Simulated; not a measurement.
# HgS: equation of state with LDA

Crystal: HgS.

```
Hg S
1.0
     0.00000    2.79076    2.79076
     2.79076    0.00000    2.79076
     2.79076    2.79076    0.00000
Hg S
1 1
Direct
  0.00000 0.00000 0.00000
  0.50000 0.50000 0.50000
```

Measurements of this composition are mostly on another form, of space group No. 152.

```yaml
Program: an electronic-structure code
Task: equation of state
Functional: LDA
Potentials_or_basis: built-in PAW
Cutoff: 420 eV
Density_cutoff: 1680 eV
k_mesh: 8 × 8 × 8
Occupations: fermi-dirac, width 0.05 eV
Spin: no spin polarisation
```

- Equilibrium volume: 19.66 Å³/atom (rough: see the caveat)
- Bulk modulus: 92 GPa (rough)

Energy against volume, from the lowest point:
```
volume (Å³/atom)  energy (meV/atom)
          20.431               0.00
          20.866              10.82
          21.301              25.41
          21.736              43.31
          22.170              64.08
          22.605              87.33
          23.040             112.73
```

All runs of the series together: 3.6 s on 2 threads of INTEL(R) XEON(R) PLATINUM 8581C CPU @ 2.30GHz (Emerald Rapids), with other jobs on the host.

Caveat: the minimum lies near or beyond the end of the volumes run. Spin-orbit coupling is left out, which matters for the levels of Hg.
